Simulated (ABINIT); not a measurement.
# AlGaN2 (P3m1) in ABINIT: notebook, part 2 of 2

ABINIT 10.8.3 (patched build).

**4. Band structure, r2SCAN**

run.abi

```
# Datasets: ground state, then fixed potential
ndtset 2

# Pseudopotentials
pp_dirpath "./"
pseudos "Ga.GGA_PBE-JTH.xml, Al.GGA_PBE-JTH.xml, N.GGA_PBE-JTH.xml"

# Structure
acell 5.9437227819 5.9437227817 9.631733236
rprim
     1.0000000000     0.0000000000     0.0000000000
    -0.5000000000     0.8660254038     0.0000000000
     0.0000000000     0.0000000000     1.0000000000
ntypat 3
znucl 31 13 7
natom 4
typat 1 2 3 3
xred
     0.6666666667     0.3333333333     0.4971742100
     0.0000000000     0.0000000000     0.9992637700
     0.0000000000     0.0000000000     0.6281583900
     0.6666666667     0.3333333333     0.1118036400

# Plane-wave basis
ecut 31.0
pawecutdg 53.0

# Exchange and correlation
ixc -497498
usekden 1
pawxcdev 0

# Bands and occupations
occopt 3
tsmear 0.05 eV

# SCF cycle
nstep 100

# Output
iomode 3
prtwf 0
prteig 0
prtebands 0
prtden1 1
prtkden1 1
prtvha1 1
prtvclmb1 1
prtpot1 1

# Dataset 1
kptopt1 1
ngkpt1 10 10 5
nshiftk1 1
shiftk1 0.0 0.0 0.0
nband1 17
tolvrs1 1.0e-7

# Dataset 2: bands along G-M-K-G-A-L-H-A
iscf2 -2
getden2 1
getkden2 1
nband2 23
nbdbuf2 4
tolwfr2 1.0e-11
kptopt2 -7
ndivsm2 6
prteig2 1
prtvol2 -3
kptbounds2
     0.0000000000     0.0000000000     0.0000000000
     0.5000000000     0.0000000000     0.0000000000
     0.3333333333     0.3333333333     0.0000000000
     0.0000000000     0.0000000000     0.0000000000
     0.0000000000     0.0000000000     0.5000000000
     0.5000000000     0.0000000000     0.5000000000
     0.3333333333     0.3333333333     0.5000000000
     0.0000000000     0.0000000000     0.5000000000
```

Potentials or basis: JTH PAW PBE v2.0.

Command:

```sh
$ abinit run.abi > log 2>&1
```

run.abo:

```text
.Version 10.8.3 of ABINIT
 DATASET    1 : space group P3 m 1 (#156); Bravais hP (primitive hexag.)
================================================================================
 Values of the parameters that define the memory need for DATASET  1.
     intxc =       0    ionmov =       0      iscf =      17    lmnmax =      18
     lnmax =       6     mgfft =      50  mpssoang =       3    mqgrid =    3157
     natom =       4  nloc_mem =       2    nspden =       1   nspinor =       1
    nsppol =       1      nsym =       6    n1xccc =       1    ntypat =       3
    occopt =       3   xclevel =       2
       mpw =        2454          nfft =       45000          nkpt =          58
 PAW method is used; the additional fine FFT grid is defined by:
   mgfftf=        64    nfftf =    102400
================================================================================
================================================================================

 DATASET    2 : space group P3 m 1 (#156); Bravais hP (primitive hexag.)
================================================================================
 Values of the parameters that define the memory need for DATASET  2.
     intxc =       0    ionmov =       0      iscf =      -2    lmnmax =      18
     lnmax =       6     mgfft =      50  mpssoang =       3    mqgrid =    3157
     natom =       4  nloc_mem =       2    nspden =       1   nspinor =       1
    nsppol =       1      nsym =       6    n1xccc =       1    ntypat =       3
    occopt =       3   xclevel =       2
       mpw =        2458          nfft =       45000          nkpt =          67
 PAW method is used; the additional fine FFT grid is defined by:
   mgfftf=        64    nfftf =    102400
================================================================================
================================================================================

--------------------------------------------------------------------------------
------------- Echo of variables that govern the present computation ------------
--------------------------------------------------------------------------------
 -outvars: echo values of preprocessed input variables --------
            acell      5.9437227819E+00  5.9437227817E+00  9.6317332360E+00 Bohr
              amu      6.97230000E+01  2.69815390E+01  1.40067400E+01
             ecut      3.10000000E+01 Hartree
           getden1          0
           getden2          1
          getkden1          0
          getkden2          1
             iscf1         17
             iscf2         -2
              ixc     -497498
           jdtset        1    2
           kptopt1          1
           kptopt2         -7
         kptrlatt       10    0    0      0   10    0      0    0    5
          kptrlen1     4.81586662E+01
          kptrlen2     3.00000000E+01
            natom           4
            nband1         17
            nband2         23
           nbdbuf1          0
           nbdbuf2          4
           ndtset           2
           ndivsm1          0
           ndivsm2          6
            ngfft          30      30      50
          ngfftdg          40      40      64
             nkpt1         58
             nkpt2         67
            nstep         100
             nsym           6
           ntypat           3
           occopt           3
        pawecutdg      5.30000000E+01 Hartree
         pawxcdev           0
        prtebands           0
           prteig1          0
           prteig2          1
          prtkden           1
           prtpot1          1
           prtpot2          0
[... 864 lines left out ...]
etotal    :  -9.23878610E+01
entropy   :   0.00000000E+00
fermie    :   3.12676942E-01
cartesian_stress_tensor: null
pressure_GPa: null
xred      :
- [  6.6667E-01,   3.3333E-01,   4.9717E-01, Ga]
- [  3.3333E-11,  -3.3333E-11,   9.9926E-01, Al]
- [  3.3333E-11,  -3.3333E-11,   6.2816E-01,  N]
- [  6.6667E-01,   3.3333E-01,   1.1180E-01,  N]
cartesian_forces: null
force_length_stats: {min: null, max: null, mean: null, }
...

 Integrated electronic density in atomic spheres:
 ------------------------------------------------
 Atom  Sphere_radius  Integrated_density
    1        2.10359         11.18415992
    2        1.90363          0.86783491
    3        1.20497          2.58407087
    4        1.20497          2.61159963

================================================================================

 ----iterations are completed or convergence reached----

 Mean square residual over all n,k,spin=   52.732E-13; max=  99.991E-13
 reduced coordinates (array xred) for    4 atoms
       0.666666666700      0.333333333300      0.497174210000
       0.000000000033     -0.000000000033      0.999263770000
       0.000000000033     -0.000000000033      0.628158390000
       0.666666666700      0.333333333300      0.111803640000

 cartesian coordinates (angstrom) at end:
    1      1.57264132116124     0.90796488990515     2.53404411194171
    2      0.00000000015726    -0.00000000009080     5.09314124046213
    3      0.00000000015726    -0.00000000009080     3.20165655725845
    4      1.57264132116124     0.90796488990515     0.56985127131926
 length scales=  5.943722781900  5.943722781700  9.631733236000 bohr
              =  3.145282641973  3.145282641867  5.096893726530 angstroms
 Eigenvalues (hartree) for nkpt=  67  k points:
 kpt#   1, nband= 23, wtk=  1.00000, kpt=  0.0000  0.0000  0.0000 (reduced coord)
  -0.37473   -0.32314   -0.26423   -0.26423   -0.25316   -0.25316   -0.23117   -0.01616
   0.18862    0.18862    0.22692    0.23195    0.23195    0.35532    0.45975    0.61828
   0.64649    0.64649    0.69874    0.71260    0.71260    0.80898    0.81638
 kpt#   2, nband= 23, wtk=  1.00000, kpt=  0.0455  0.0000  0.0000 (reduced coord)
  -0.37387   -0.32283   -0.26410   -0.26408   -0.25330   -0.25317   -0.23071   -0.01499
   0.18374    0.18740    0.22366    0.22811    0.23121    0.36133    0.46427    0.61523
   0.64078    0.64902    0.69684    0.71053    0.71408    0.78864    0.81105
 kpt#   3, nband= 23, wtk=  1.00000, kpt=  0.0909  0.0000  0.0000 (reduced coord)
  -0.37133   -0.32193   -0.26366   -0.26362   -0.25367   -0.25318   -0.22938   -0.01151
   0.17016    0.18390    0.20780    0.22579    0.22906    0.37617    0.47639    0.60511
   0.62756    0.65609    0.68836    0.70992    0.71780    0.76674    0.80117
 kpt#   4, nband= 23, wtk=  1.00000, kpt=  0.1364  0.0000  0.0000 (reduced coord)
  -0.36727   -0.32053   -0.26292   -0.26284   -0.25418   -0.25318   -0.22729   -0.00579
   0.15030    0.17857    0.18664    0.22263    0.22572    0.39478    0.49210    0.58934
   0.61092    0.66588    0.67796    0.71050    0.72202    0.74992    0.79600
 kpt#   5, nband= 23, wtk=  1.00000, kpt=  0.1818  0.0000  0.0000 (reduced coord)
[... 237 lines left out ...]
   0.11141    0.17419    0.18875    0.19461    0.21245    0.45638    0.48276    0.56373
   0.58372    0.64467    0.67172    0.67876    0.69357    0.85720    0.88045
 kpt#  65, nband= 23, wtk=  1.00000, kpt=  0.0513  0.0513  0.5000 (reduced coord)
  -0.35317   -0.33637   -0.26374   -0.26351   -0.25462   -0.25323   -0.25026    0.07293
   0.11431    0.18457    0.19274    0.20884    0.21902    0.44569    0.47253    0.58308
   0.58673    0.65201    0.66292    0.67205    0.68371    0.87200    0.89308
 kpt#  66, nband= 23, wtk=  1.00000, kpt=  0.0256  0.0256  0.5000 (reduced coord)
  -0.35485   -0.33845   -0.26410   -0.26407   -0.25392   -0.25322   -0.25180    0.07307
   0.11523    0.19275    0.19507    0.21994    0.22290    0.43654    0.46470    0.58829
   0.60461    0.65005    0.65609    0.67125    0.67618    0.88408    0.90218
 kpt#  67, nband= 23, wtk=  1.00000, kpt=  0.0000  0.0000  0.5000 (reduced coord)
  -0.35542   -0.33916   -0.26424   -0.26424   -0.25322   -0.25322   -0.25277    0.07304
   0.11541    0.19584    0.19584    0.22419    0.22419    0.43290    0.46178    0.58910
   0.61667    0.64824    0.64824    0.67348    0.67348    0.88812    0.90656

== END DATASET(S) ==============================================================
================================================================================

 -outvars: echo values of variables after computation  --------
            acell      5.9437227819E+00  5.9437227817E+00  9.6317332360E+00 Bohr
           etotal1    -9.2387861008E+01
            fcart1     9.0604670573E-29  4.7079567851E-28  4.0211022255E-04
                       9.0604670573E-29 -3.6617441662E-28 -1.6851136780E-04
                       9.0604670573E-29 -3.6617441662E-28 -1.1395898111E-03
                      -2.7181401172E-28  2.6155315473E-28  9.0599095637E-04
            rprim      1.0000000000E+00  0.0000000000E+00  0.0000000000E+00
                      -5.0000000000E-01  8.6602540380E-01  0.0000000000E+00
                       0.0000000000E+00  0.0000000000E+00  1.0000000000E+00
           strten1    -9.5659607330E-05 -9.5659607087E-05 -9.4738115850E-05
                       0.0000000000E+00  0.0000000000E+00 -1.5026452341E-13
           xangst      1.5726413212E+00  9.0796488991E-01  2.5340441119E+00
                       1.5726414511E-10 -9.0796496512E-11  5.0931412405E+00
                       1.5726414511E-10 -9.0796496512E-11  3.2016565573E+00
                       1.5726413212E+00  9.0796488991E-01  5.6985127132E-01
             xred      6.6666666670E-01  3.3333333330E-01  4.9717421000E-01
                       3.3333336091E-11 -3.3333336091E-11  9.9926377000E-01
                       3.3333336091E-11 -3.3333336091E-11  6.2815839000E-01
                       6.6666666670E-01  3.3333333330E-01  1.1180364000E-01
 Calculation completed.
```

What came out:

- Free energy: -2514.0018 eV
- Pressure: 2.8 GPa
- Largest force: 0.059 eV/Å
- Band gap on the k mesh: 3.36 eV, direct
- Band gap along the path: 3.36 eV, direct
- Valence electrons inside the program's atomic spheres: Ga 11.18; Al 0.87; N 2.58, 2.61

Forces on the atoms (eV/Å):
```
Ga   0.000  0.000  0.021
Al   0.000  0.000 -0.009
N    0.000  0.000 -0.059
N    0.000  0.000  0.047
```

Levels at the corners of the path, in eV from the valence-band top:
```csv
point,band 11,band 12,band 13,band 14,band 15,band 16
Γ,-0.14,0.00,0.00,3.36,6.20,10.51
M,-2.56,-2.14,-0.91,5.83,6.38,7.43
K,-2.96,-2.75,-2.70,5.50,9.00,9.01
Γ,-0.14,0.00,0.00,3.36,6.20,10.51
A,-0.98,-0.21,-0.21,5.47,6.25,9.72
L,-1.93,-1.69,-1.49,5.09,5.59,8.49
H,-4.07,-1.38,-1.14,7.21,7.59,7.92
A,-0.98,-0.21,-0.21,5.47,6.25,9.72
```

Caveat: totals of a meta-GGA on PAW files have another zero than those of a GGA; the PAW data sets were made with another functional, which shifts forces and pressure a little. r2SCAN opens gaps a little over a GGA but as a rule still falls short of measured ones.

**5. Summary**

| level | potentials or basis | cutoff (eV) | fine-grid cutoff | gap on the mesh (eV) | pressure (GPa) | largest force (eV/Å) |
| --- | --- | --- | --- | --- | --- | --- |
| LDA | JTH PAW LDA v2.0 | 707 | 1306.15 eV | 2.89 | -5.2 | 0.16 |
| PBEsol | JTH PAW PBE v2.0 | 707 | 1306.15 eV | 2.81 | 1.0 | 0.15 |
| r2SCAN | JTH PAW PBE v2.0 | 844 | 1442.2 eV | 3.36 | 2.8 | 0.06 |

Alike in all rows: task band structure; no spin polarisation; cell as given; k mesh 10 × 10 × 5; smearing fermi-dirac 0.05 eV.

Caveats: the PAW data sets were made with another functional, which shifts forces and pressure a little (some runs); totals of a meta-GGA on PAW files have another zero than those of a GGA (some runs).

Absolute energies hang on the potentials; compare differences alone.
